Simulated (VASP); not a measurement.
The numbers below are computed, except where a source is named.
# Does it matter? Electronic algorithm in optical spectrum of independent particles

In 23 series on 22 materials only this choice changed; each option is compared with the first row's run of the same material. Wanted: ε at zero frequency, electronic within 1 %; spectrum (imaginary part of ε) within 10 %.

| Electronic algorithm | Runs | Within half of the tolerance | Further off | No result | Median time against the first row |
|---|---|---|---|---|---|
| Normal | 23 | 23 | 0 | 0 | 1 |
| Fast | 23 | 23 | 0 | 0 | 1.02 |
| Exact | 8 | 8 | 0 | 0 | 11.08 |

Times are compared on one kind of processor with the same number of cores, for runs of at least five seconds.

Among the options that agree in at least nine runs of ten, no other saves much time. All of them give the same answer within the tolerance, so only the time decides.

Materials: AlN, BaZrO₃, CdS, GaN, HfO₂, I, InP, KBr, LiCl, LiF, MgO, MgSe, MoSe₂, MoS₂, PbS, PbTe, SiC, SnO, SrO, TiO₂, WS₂, ZnSe.

Cost: 23 timed runs behind this (inputs of 2 to 6 atoms) took 3 to 22 min of wall time each (median 9.8 min), on 4 MPI ranks of various AMD EPYC and Intel Xeon processors. Launch command: `mpirun -np 4 vasp_std > vasp.out`. The hosts were shared with other jobs, which can slow a run.
